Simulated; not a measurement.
Input and command of a plane-wave DFT calculation:

```yaml
crystal:
  lattice:
    - [3.8398780212, 0.0, 0.0]
    - [-1.9199390106, 3.3254319138, 0.0]
    - [0.0, 0.0, 6.0726183227]
  atoms:
    - { symbol: Ti, position: [0.0, 0.0, 0.0] }
    - { symbol: Ti, position: [0.0, 0.0, 0.5] }
    - { symbol: Sb, position: [0.3333333333, 0.6666666667, 0.25] }
    - { symbol: Sb, position: [0.6666666667, 0.3333333333, 0.75] }
basis:
  ecutwfc: 420
kpoints:
  mp_grid: { grid: [12, 12, 8] }
hamiltonian:
  xc: pbesol
scf:
  occupations: { method: gaussian, width: 0.1 }
output:
  forces: true
  stress: true
  eigenvalues: true
relax:
  adjacent_minimum: "off"
  f_tol: 0.01
  max_steps: 30
  cell: { stress_tol: 0.1, fix: [volume] }
```

```bash
dft run input.yaml --threads 1 --pin off --max-ram 2560MiB --backend cpu --events-out ev --progress --plain --runs-dir out
```

Processor: Arm Neoverse V1, 1 thread, on a host shared with other jobs.

How long does it run, and how much memory does it take?

About 59 s on 1 thread of Arm Neoverse V1, with other jobs on the host, peak memory 0.48 GiB. It solves 33 bands at 95 k points (the mesh reduced by symmetry) with about 1509 plane waves, in 25 SCF iterations over 4 ionic steps.
